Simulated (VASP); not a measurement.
# LiC (Immm) in VASP: a series of runs

Runs on LiC. Level: PBE. Tasks: single point, relaxation of cell and atoms.

Program: VASP 6.6.1. These are calculated values, not measurements. Logs are shortened: lines on timing, memory, paths and dates and some standing lists are left out, and cuts for length are marked.

**1. The structure**

The structure is orthorhombic, space group Immm (No. 71). The conventional cell has a = 3.629 Å, b = 4.830 Å, c = 5.370 Å, α = 90.00°, β = 90.00°, γ = 90.00°. Around Li (site symmetry mm2) lie 6 C at 2.20 to 2.38 Å. C (site symmetry m2m) is surrounded by 1 C at 1.26 Å.

The cell comes from a database or a generator and needn't be the stable form of this composition.

**2. Single point, PBE**

Input file INCAR:

```
  PREC = Accurate
  ENCUT = 520
  EDIFF = 1E-6
  ISMEAR = 0
  SIGMA = 0.02
  LREAL = F
  LASPH = T
  NELM = 100
  ALGO = Normal
  ISIF = 2
  LWAVE = F
  LCHARG = T
  GGA = PE
  LELF = T
  LVHAR = T
  NBANDS = 15
```

Input file KPOINTS:

```
Automatic mesh
0
Gamma
  8 8 8
```

Input file POSCAR:

```
LiC
1.0
   -1.8144392731      2.4150967574      2.6849244341
    1.8144392731     -2.4150967574      2.6849244341
    1.8144392731      2.4150967574     -2.6849244341
Li C
2 2
Direct
    0.7380344212      0.2380344212      0.5000000000
    0.2619655788      0.7619655788      0.5000000000
    0.8698215754      0.0000000000      0.8698215754
    0.1301784246      0.0000000000      0.1301784246
```

Potentials or basis: VASP PAW PBE potentials, release 64 (Li_sv, C).

The run is started by

```bash
> cat potpaw_PBE.64/Li_sv/POTCAR potpaw_PBE.64/C/POTCAR > POTCAR
> mpirun -np 1 vasp_std > vasp.out
```

OUTCAR:

```text
PREC = Accurate
   ENCUT = 520
   EDIFF = 1E-6
   ISMEAR = 0
   LREAL = F
   LASPH = T
   NELM = 100
   ISIF = 2
   GGA = PE

 ion  position               nearest neighbor table
   1  0.738  0.238  0.500-   3 2.20   4 2.20   2 2.56
   2  0.262  0.762  0.500-   3 2.20   4 2.20   1 2.56
   3  0.870  0.000  0.870-   4 1.26   1 2.20   2 2.20
   4  0.130  0.000  0.130-   3 1.26   2 2.20   1 2.20

  LATTYP: Found a body centered orthorhombic cell.
 ALAT       =     3.6288785462
 B/A-ratio  =     1.3310430353
 C/A-ratio  =     1.4797543648

  Lattice vectors:

 A1 = (  -1.8144392731,   2.4150967574,   2.6849244341)
 A2 = (   1.8144392731,  -2.4150967574,   2.6849244341)
 A3 = (   1.8144392731,   2.4150967574,  -2.6849244341)

Analysis of symmetry for initial positions (statically):
=====================================================================
 Subroutine PRICEL returns:
 Original cell was already a primitive cell.

 Routine SETGRP: Setting up the symmetry group for a
 body centered orthorhombic supercell.

 Subroutine GETGRP returns: Found  8 space group operations
 (whereof  8 operations were pure point group operations)
 out of a pool of  8 trial point group operations.

The static configuration has the point symmetry D_2h.

Analysis of symmetry for dynamics (positions and initial velocities):
=====================================================================
 Subroutine PRICEL returns:
 Original cell was already a primitive cell.

 Routine SETGRP: Setting up the symmetry group for a
 body centered orthorhombic supercell.

 Subroutine GETGRP returns: Found  8 space group operations
 (whereof  8 operations were pure point group operations)
 out of a pool of  8 trial point group operations.

The dynamic configuration has the point symmetry D_2h.

 Subroutine INISYM returns: Found  8 space group operations
 (whereof  8 operations are pure point group operations),
 and found     1 'primitive' translations

----------------------------------------------------------------------------------------

                                     Primitive cell

  volume of cell :      47.0619

  direct lattice vectors                    reciprocal lattice vectors
    -1.814439273  2.415096757  2.684924434     0.000000000  0.207031043  0.186224980
[... 101 lines left out ...]
   NELECT =      14.0000    total number of electrons
   NUPDOWN=      -1.0000    fix difference up-down
   EMIN   =  10.00;   EMAX   =-10.00  energy-range for DOS
   EFERMI =   0.00;   METHOD = LEGACY
   ISMEAR =     0;   SIGMA  =   0.02  broadening in eV -4-tet -1-fermi 0-gaus
   EFERMI_NEDOS =   21; number of points for ismear=-14 and -15
   IALGO  =     38    algorithm
   IMIX   =      4    mixing-type and parameters
     AMIX     =   0.40;   BMIX     =  1.00
     AMIX_MAG =   1.60;   BMIX_MAG =  1.00
  volume/ion in A,a.u.               =      11.77        79.40
  Fermi-wavevector in a.u.,A,eV,Ry     =   1.092852  2.065190 16.249771  1.194324
  Thomas-Fermi vector in A             =   2.229125
   LORBIT       =      0    0 simple, 1 ext, 2 COOP (PROOUT), +10 PAW based schemes
   GGA     = PE    functional components
   LHFCALC =     F    Hartree Fock is set to
   AEXX    =    0.0000 exact exchange contribution
   IVDW    =     0    specifies the selected vdW correction
   LEPSILON=     F    determine dielectric tensor
   LRPA    =     F    only Hartree local field effects (RPA)
 non-spin polarized calculation
 Gauss-broadening in eV      SIGMA  =   0.02
  energy-cutoff  :      520.00
  volume of cell :       47.06
 maximum number of plane-waves:      1280
   NGX = 15   NGY = 15   NGZ = 15

 number of electron      13.9999999 magnetization

 Free energy of the ion-electron system (eV)
  ---------------------------------------------------
  ext. energy  EPLUGINS =         0.00000000
  ---------------------------------------------------
  free energy    TOTEN  =       -22.26644561 eV

  energy without entropy =      -22.26644561  energy(sigma->0) =      -22.26644561

 E-fermi :  -0.0206     XC(G=0):  -8.6670

 val. band max:       -0.1275873303   @ k =   0.2500   0.2500   0.2500
 cond. band min:       3.1820979033   @ k =   0.0000   0.0000   0.0000
 fundamental gap:      3.3096852336
 Fermi energy:        -0.0205913112

 k-point     1 :       0.0000    0.0000    0.0000
  band No.  band energies     occupation
      1     -43.3875      2.00000
      2     -43.3430      2.00000
      3     -12.3172      2.00000
      4      -2.3576      2.00000
      5      -1.9658      2.00000
      6      -0.5001      2.00000
      7      -0.3955      2.00000
      8       3.1821      0.00000
      9       6.3269      0.00000
     10       7.5837      0.00000
     11       9.6958      0.00000
     12      10.1673      0.00000
     13      12.3360      0.00000
     14      12.6381      0.00000
[... 401 lines left out ...]
      2     -43.3572      2.00000
      3     -11.9976      2.00000
      4      -3.4035      2.00000
      5      -2.5107      2.00000
      6      -1.3302      2.00000
      7      -0.5062      2.00000
      8       3.9763      0.00000
      9       6.3321      0.00000
     10       8.6107      0.00000
     11      10.3576      0.00000
     12      11.4321      0.00000
     13      12.3530      0.00000
     14      12.3942      0.00000
     15      15.0294      0.00000

 [... further k-points ...]

------------------------ aborting loop because EDIFF is reached ----------------------------------------

  FORCE on cell =-STRESS in cart. coord.  units (eV):
  Direction    XX          YY          ZZ          XY          YZ          ZX
  --------------------------------------------------------------------------------------
  -------------------------------------------------------------------------------------
  Total       -0.0200139      0.1432480     -0.0204399      0.0000000      0.0000000      0.0000000
  in kB       -0.6813558      4.8767452     -0.6958578      0.0000000      0.0000000      0.0000000
  external PRESSURE =       1.1665105 kB  Pullay stress =       0.0000000 kB

 VOLUME and BASIS-vectors are now :
 -----------------------------------------------------------------------------
  energy-cutoff  :      520.00
  volume of cell :       47.06
      direct lattice vectors                 reciprocal lattice vectors
    -1.814439273  2.415096757  2.684924434     0.000000000  0.207031043  0.186224980
     1.814439273 -2.415096757  2.684924434     0.275567228  0.000000000  0.186224980
     1.814439273  2.415096757 -2.684924434     0.275567228  0.207031043  0.000000000

 POSITION                                       TOTAL-FORCE (eV/Angst)
 -----------------------------------------------------------------------------------
      0.00000      2.41510      1.27821         0.000000     -0.000000      0.001184
      1.81444      0.00000      1.40672        -0.000000     -0.000000     -0.001184
      0.00000      4.20141      0.00000        -0.000000     -0.135218      0.000000
      0.00000      0.62879      0.00000        -0.000000      0.135218     -0.000000
 -----------------------------------------------------------------------------------
    total drift:                               -0.000000     -0.000000      0.000000

  FREE ENERGIE OF THE ION-ELECTRON SYSTEM (eV)
  ---------------------------------------------------
  free  energy   TOTEN  =       -22.2664456073 eV

  energy  without entropy=      -22.2664456073  energy(sigma->0) =      -22.26644561
```

It took 29 s on 1 thread of Intel Xeon 6975P-C (Granite Rapids), shared host; peak memory 0.19 GiB.

What came out:

- Free energy: -22.2664 eV
- Largest force: 0.135 eV/Å
- Band gap on the k mesh: 3.31 eV, indirect (least direct gap 3.58 eV)

Forces on the atoms (eV/Å):
```
Li   0.000  0.000  0.001
Li   0.000  0.000 -0.001
C    0.000 -0.135  0.000
C    0.000  0.135  0.000
```

Caveat: the cutoff is under 1.25 times the usual one of these potentials, so pressure, stress and relaxed cells hold a basis-set (Pulay) error; the standard files for N, O and F lose accuracy on very short bonds. A k mesh can miss the band edges.

**3. Relaxation of cell and atoms, PBE**

This run uses another cell than the first one, of 11.49 Å³/atom, 0.977 times its volume.

Input file INCAR:

```
ALGO     = Normal         # electronic algorithm
EDIFF    = 1E-6           # SCF threshold, eV
EDIFFG   = -0.002         # ionic threshold
ENCUT    = 600            # plane-wave cutoff, eV
GGA      = PE             # functional
IBRION   = 2              # ionic algorithm
ISIF     = 3              # what is computed and relaxed
ISMEAR   = 0              # smearing method
LASPH    = T              # aspherical terms in the spheres
LCHARG   = F              # write CHGCAR
LREAL    = F              # projectors in reciprocal space
LWAVE    = F              # write WAVECAR
NELM     = 100            # most SCF steps
NSW      = 100            # ionic steps
PREC     = Accurate       # precision mode
SIGMA    = 0.02           # smearing width, eV
```

Input file KPOINTS:

```
k-points
0
Gamma
  8 8 8
```

Input file POSCAR:

```
LiC
1.0
   -1.7957648900      2.4009908900      2.6653780600
    1.7957648900     -2.4009908900      2.6653780600
    1.7957648900      2.4009908900     -2.6653780600
Li C
2 2
Direct
    0.7393055600      0.2393055600      0.5000000000
    0.2606944400      0.7606944400      0.5000000000
    0.8697440600      0.0000000000      0.8697440600
    0.1302559400      0.0000000000      0.1302559400
```

Potentials or basis: VASP PAW PBE potentials, release 64 (Li_sv, C).

The run is started by

```bash
> cat potpaw_PBE.64/Li_sv/POTCAR potpaw_PBE.64/C/POTCAR > POTCAR
> mpirun -np 1 vasp_std > vasp.out
```

It took 84 s on 1 thread of Intel Xeon 6975P-C (Granite Rapids), shared host; peak memory 0.2 GiB.

The run converged. Its results:

```yaml
Free_energy: -22.2667 eV
Relaxed_volume: 11.71 Å³/atom
Relaxed_cell: a = 4.036 Å, b = 4.036 Å, c = 4.036 Å, α = 126.67°, β = 106.58°, γ = 96.74°
Space_group_after_relaxing_to_0.05_Å: Immm (No. 71)
Energy_gained_by_relaxing: 1.1 meV/atom
Ionic_steps: 13
Pressure_after_relaxing: 0.0 GPa
Band_gap_on_the_k_mesh: 3.29 eV, indirect (least direct gap 3.55 eV)
```

Step by step:
```csv
step,energy change (eV),largest force (eV/Å),pressure (GPa),volume (Å³)
1,0.0000,0.5922,1.54,45.97
2,0.1337,4.0692,-5.39,46.71
3,-0.0025,0.0873,0.57,46.05
4,-0.0025,0.0535,0.63,46.05
5,-0.0025,0.0401,0.64,46.05
6,-0.0036,0.0250,0.41,46.31
7,-0.0044,0.0166,-0.01,46.82
8,-0.0044,0.0164,-0.01,46.83
9,-0.0044,0.0326,-0.07,46.84
10,-0.0044,0.0565,-0.09,46.85
11,-0.0045,0.0387,-0.07,46.85
12,-0.0045,0.0044,0.01,46.85
13,-0.0045,0.0011,0.01,46.85
```

Final structure:
```
Li C
1.0
    -1.81111    2.41230    2.68085
     1.81111   -2.41230    2.68085
     1.81111    2.41230   -2.68085
Li C
2 2
Cartesian
  0.0000 2.4123 1.2771
  1.8111 0.0000 1.4037
  0.0000 4.1951 0.0000
  1.8111 -1.7828 2.6809
```

Levels at points of the mesh, in eV from the valence-band top:
| k point | band 3 | band 4 | band 5 | band 6 | band 7 | band 8 | band 9 | band 10 | band 11 |
| --- | --- | --- | --- | --- | --- | --- | --- | --- | --- |
| (0.00, 0.00, 0.00) | -12.19 | -2.24 | -1.85 | -0.37 | -0.26 | 3.29 | 6.44 | 7.73 | 9.85 |
| (0.50, 0.00, 0.00) | -12.01 | -4.11 | -0.95 | -0.62 | -0.46 | 5.47 | 6.12 | 8.57 | 8.70 |
| (0.00, 0.50, 0.00) | -11.87 | -2.77 | -2.74 | -0.86 | -0.84 | 3.51 | 7.31 | 8.33 | 8.89 |
| (0.50, 0.50, 0.00) | -11.86 | -3.40 | -1.96 | -1.42 | -0.20 | 3.48 | 5.48 | 10.24 | 10.48 |
| (0.50, 0.50, 0.50) | -11.87 | -3.99 | -2.10 | -1.13 | -0.86 | 7.20 | 7.66 | 7.68 | 9.47 |

Caveat: the cutoff is under 1.25 times the usual one of these potentials, so pressure, stress and relaxed cells hold a basis-set (Pulay) error; the standard files for N, O and F lose accuracy on very short bonds. A k mesh can miss the band edges.

**4. Single point, PBE**

This run uses another cell than the first one, of 11.49 Å³/atom, 0.977 times its volume.

Input file INCAR:

```
PREC = Accurate ; ENCUT = 520
EDIFF = 1E-7 ; ISMEAR = 0
SIGMA = 0.1 ; LREAL = F
LASPH = T ; NELM = 100
ALGO = Normal ; ISIF = 2
LWAVE = F ; LCHARG = F
GGA = PE ; NBANDS = 15
```

Input file KPOINTS:

```
regular mesh
0
Gamma
  6 6 6
```

POSCAR is that of step 3.

Potentials or basis: VASP PAW PBE potentials, release 64 (Li_sv, C).

The run is started by

```bash
> cat potpaw_PBE.64/Li_sv/POTCAR potpaw_PBE.64/C/POTCAR > POTCAR
> mpirun -np 1 vasp_std > vasp.out
```

OUTCAR:

```text
PREC = Accurate
   ENCUT = 520
   EDIFF = 1E-7
   ISMEAR = 0
   LREAL = F
   LASPH = T
   NELM = 100
   ISIF = 2
   GGA = PE

 ion  position               nearest neighbor table
   1  0.739  0.239  0.500-   4 2.19   3 2.19   2 2.55
   2  0.261  0.761  0.500-   3 2.19   4 2.19   1 2.55
   3  0.870  0.000  0.870-   4 1.25   2 2.19   1 2.19
   4  0.130  0.000  0.130-   3 1.25   1 2.19   2 2.19

  LATTYP: Found a body centered orthorhombic cell.
 ALAT       =     3.5915297800
[... 631 lines left out ...]

  FORCE on cell =-STRESS in cart. coord.  units (eV):
  Direction    XX          YY          ZZ          XY          YZ          ZX
  --------------------------------------------------------------------------------------
  -------------------------------------------------------------------------------------
  Total        0.2670996      0.9899619      0.2140817      0.0000000      0.0000000      0.0000000
  in kB        9.3094707     34.5040639      7.4615900      0.0000000      0.0000000      0.0000000
  external PRESSURE =      17.0917082 kB  Pullay stress =       0.0000000 kB

 VOLUME and BASIS-vectors are now :
 -----------------------------------------------------------------------------
  energy-cutoff  :      520.00
  volume of cell :       45.97
      direct lattice vectors                 reciprocal lattice vectors
    -1.795764890  2.400990890  2.665378060     0.000000000  0.208247354  0.187590649
     1.795764890 -2.400990890  2.665378060     0.278432885  0.000000000  0.187590649
     1.795764890  2.400990890 -2.665378060     0.278432885  0.208247354  0.000000000

 POSITION                                       TOTAL-FORCE (eV/Angst)
 -----------------------------------------------------------------------------------
      0.00000      2.40099      1.27568        -0.000000      0.000000     -0.034536
      1.79576      0.00000      1.38970         0.000000      0.000000      0.034536
      0.00000      4.17650      0.00000         0.000000     -0.596504      0.000000
      0.00000      0.62549      0.00000         0.000000      0.596504     -0.000000
 -----------------------------------------------------------------------------------
    total drift:                               -0.000000     -0.000000      0.000000

  FREE ENERGIE OF THE ION-ELECTRON SYSTEM (eV)
  ---------------------------------------------------
  free  energy   TOTEN  =       -22.2604124292 eV

  energy  without entropy=      -22.2604124292  energy(sigma->0) =      -22.26041243
```

OSZICAR:

```text
N       E                     dE             d eps       ncg     rms          rms(c)
DAV:   1     0.431816208662E+02    0.43182E+02   -0.58976E+03  1380   0.912E+02
DAV:   2    -0.170326176958E+02   -0.60214E+02   -0.57367E+02  1759   0.204E+02
DAV:   3    -0.247129295652E+02   -0.76803E+01   -0.76189E+01  2666   0.461E+01
DAV:   4    -0.248249956835E+02   -0.11207E+00   -0.11205E+00  1612   0.828E+00
DAV:   5    -0.248265666583E+02   -0.15710E-02   -0.15709E-02  2101   0.805E-01    0.801E+00
DAV:   6    -0.224598576119E+02    0.23667E+01   -0.25780E+00  1625   0.945E+00    0.359E+00
DAV:   7    -0.222466689555E+02    0.21319E+00   -0.99173E-01  1856   0.589E+00    0.170E+00
DAV:   8    -0.222665029466E+02   -0.19834E-01   -0.11874E-01  1683   0.207E+00    0.423E-01
DAV:   9    -0.222594554502E+02    0.70475E-02   -0.17015E-02  1730   0.770E-01    0.140E-01
DAV:  10    -0.222603338362E+02   -0.87839E-03   -0.17907E-03  1710   0.260E-01    0.342E-02
DAV:  11    -0.222604083790E+02   -0.74543E-04   -0.35148E-04  1765   0.112E-01    0.196E-02
DAV:  12    -0.222604106042E+02   -0.22253E-05   -0.16738E-05  1852   0.300E-02    0.753E-03
DAV:  13    -0.222604123055E+02   -0.17013E-05   -0.59118E-06  1681   0.148E-02    0.198E-03
DAV:  14    -0.222604124216E+02   -0.11608E-06   -0.28652E-07  1786   0.379E-03    0.984E-04
DAV:  15    -0.222604124292E+02   -0.76012E-08   -0.29202E-08  1556   0.115E-03
   1 F= -.22260412E+02 E0= -.22260412E+02  d E =-.147203E-14
```

stdout:

```text
POSCAR found type information on POSCAR LiC
 POSCAR found :  2 types and       4 ions
 scaLAPACK will be used
 LDA part: xc-table for (Slater+PW92), standard interpolation
 POSCAR, INCAR and KPOINTS ok, starting setup
 FFT: planning ... GRIDC
 FFT: planning ... GRID_SOFT
 FFT: planning ... GRID
 WAVECAR not read
 entering main loop
```

It took 16 s on 1 thread of Intel Xeon 6975P-C (Granite Rapids), shared host; peak memory 0.17 GiB.

Results:

```yaml
Free_energy: -22.2604 eV
Largest_force: 0.597 eV/Å
Band_gap_on_the_k_mesh: 3.32 eV, indirect (least direct gap 3.58 eV)
```

Forces in eV/Å, atoms in the order of the input:
```
Li   0.000  0.000 -0.035
Li   0.000  0.000  0.035
C    0.000 -0.597  0.000
C    0.000  0.597  0.000
```

Caveat: the cutoff is under 1.25 times the usual one of these potentials, so pressure, stress and relaxed cells hold a basis-set (Pulay) error; the standard files for N, O and F lose accuracy on very short bonds. A hybrid or GW would open this gap; PBE tends to underestimate it.

**5. Overview**

```tsv
task	cell	k mesh	cutoff (eV)	smearing	gap on the mesh (eV)	largest force (eV/Å)
single point	Immm, 11.77 Å³/atom	8 × 8 × 8	520	gaussian 0.02 eV	3.31	0.14
relaxation of cell and atoms	relaxed	8 × 8 × 8	600	gaussian 0.02 eV	3.29	-
single point	Immm, 11.49 Å³/atom	6 × 6 × 6	520	gaussian 0.1 eV	3.32	0.60
```

Alike in all rows: level PBE; potentials or basis VASP PAW PBE potentials, release 64 (Li_sv, C); no spin polarisation.

Caveats: the cutoff is under 1.25 times the usual one of these potentials, so pressure, stress and relaxed cells hold a basis-set (Pulay) error; the standard files for N, O and F lose accuracy on very short bonds.

Absolute energies hang on the potentials; compare differences alone.
